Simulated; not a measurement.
A trial cell of Cr2B, before relaxation:

```cif
data_structure
_symmetry_space_group_name_H-M 'P4mm'
_symmetry_Int_Tables_number 99
_cell_length_a 2.9323
_cell_length_b 2.9323
_cell_length_c 3.8111
_cell_angle_alpha 90.000
_cell_angle_beta 90.000
_cell_angle_gamma 90.000
_cell_volume 32.77
loop_
_atom_site_label
_atom_site_type_symbol
_atom_site_symmetry_multiplicity
_atom_site_Wyckoff_symbol
_atom_site_fract_x
_atom_site_fract_y
_atom_site_fract_z
_atom_site_occupancy
Cr1 Cr 2 c 0.00000 0.50000 0.55255 1
B1 B 1 b 0.50000 0.50000 0.15418 1
```

The calculation used DFT PBE, scalar-relativistic, plane waves, PAW. Cutoff 420 eV, Gaussian smearing, Γ-centred meshes. Cell and atoms relax first on a coarse mesh and then on a finer one. In between, the cell is made exact in the group found at 0.06 Å. In metals the finer mesh still leaves noise of several meV/atom or more. The steps can't lower the symmetry of their start. Collinear spin, starting moments Cr 3.0 (×2) μB; they died out on the coarse mesh, so the last step has no spin.

A guess keeps its type if space group and coordination stay and the shape of the cell changes little (axis ratios within about 15 %, angles within 6°); the volume may change.

**Question.** Does this structure survive the relaxation?

**Answer.** It doesn't keep its type. The symmetry goes from P4mm (No. 99) to P4/mmm (No. 123). The volume per atom shrinks by 3.7 %, from 10.9 to 10.5 Å³. The shortest distance goes from 2.07 Å (Cr–Cr) to 2.17 Å (Cr–B). Counting neighbours within 15 % of an atom's shortest distance, the start has B 4, Cr 6 and the end B 8, Cr 8. In detail, at the end Cr has 4 B at 2.17 Å, 4 Cr at 2.45 Å and 2 Cr at 2.64 Å; around B lie 8 Cr at 2.17 Å and 2 B at 2.64 Å.

```xyz
3
Lattice="3.4586 0.0000 0.0000 0.0000 3.4586 0.0000 0.0000 0.0000 2.6381" Properties=species:S:1:pos:R:3 pbc="T T T"
Cr    0.0000    1.7293    1.3190
Cr    1.7293    0.0000    1.3190
B     1.7293    1.7293    0.0000
```

The last run used a 14×14×18 mesh (in the run's order of axes) for its 3-atom cell and Gaussian smearing of 0.10 eV. Trial moments died out on the coarse mesh, so the last step has no spin; another magnetic start might hold. A structure relaxed within its symmetry needn't be a true minimum. Another cell of Cr2B relaxed alike, in I4/mcm (a cell as deposited in COD), lies 0.69 eV/atom lower, so this cell isn't the stable form at this level.

Wall-clock times, where recorded: PBE single point (3 atoms), 9.2 s; PBE cell relaxation (4 runs, 3 to 6 atoms), 11 s to 1.9 min each. They ran on one thread of Intel Xeon at 2.7 GHz. Launch command: `dft run input.yaml --threads 1 --pin off --max-ram 2560MiB --backend cpu --events-out ev --progress --plain --runs-dir out`. The times give a sense of scale, and aren't a controlled comparison. The hosts were shared, so the times are rough. The program was a development build.
